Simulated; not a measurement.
# Property card for CrClO

These are results of an electronic-structure code, DFT r2SCAN, scalar-relativistic, plane waves, PAW, not measurements.

Plane waves to 500 eV, a k mesh through Γ of 8×8×4 on the computed 6-atom cell and Gaussian smearing (0.02 eV); collinear spin from starting moments 2.69 2.69 0 0 0 0 μB.

The structure is relaxed at this level of theory with its symmetry kept. Whether it is the stable form of this composition wasn't checked.

Symmetry: Pmmn, No. 59, orthorhombic system. Conventional cell: a = 3.192 Å, b = 3.861 Å, c = 8.023 Å, α = 90.00°, β = 90.00°, γ = 90.00°. Cr (site symmetry mm2) is surrounded by 4 O at 1.98 to 2.03 Å. Cl (site symmetry mm2) has 2 Cr at 2.33 Å as nearest neighbours. O (site symmetry mm2) has 4 Cr at 1.98 to 2.03 Å as nearest neighbours.

```
Volume per atom                                                                                                                             : 111.2 bohr³
Formation energy from the elements' standard states (uncorrected)                                                                           : -2.013 eV/atom
Generalised Kohn–Sham band gap                                                                                                              : 1.57 eV, indirect from Z to (0.307, 0.000, -0.500)
Löwdin character of the top 1 eV of the valence band                                                                                        : Cr 3d 64 %, Cl 3p 17 %, O 2p 16 %
Löwdin character of the lowest 1 eV of the conduction band                                                                                  : Cr 3d 73 %, O 2p 10 %, Cl 3p 10 %
Electron masses at the edge by Cartesian direction of the standard setting (m_e; degenerate bands sorted by energy; no spin-orbit coupling) : x: 1.5; y: 1.0; z: 4.5
Hole masses at the edge by Cartesian direction of the standard setting (m_e; degenerate bands sorted by energy; no spin-orbit coupling)     : x: 2.8; y: 0.53; z: 3.3
Bader charges (e)                                                                                                                           : Cr (2 in the cell) 1.78, Cl (2 in the cell) -0.57, O (2 in the cell) -1.21
Total moment                                                                                                                                : 6.00 μB per cell
Site moments (μB; atoms counted from 1 over the whole cell)                                                                                 : Cr (atom 1) 2.45, Cr (atom 2) 2.45
```

The state reached may not be the lowest one. Each cell of CrClO holds layers, and where no dispersion correction was added their binding is poorly described.

Only this magnetic start was tried.

Cost: 8 runs of about 40 core-minutes in all, on Arm Neoverse V2 (shared hosts).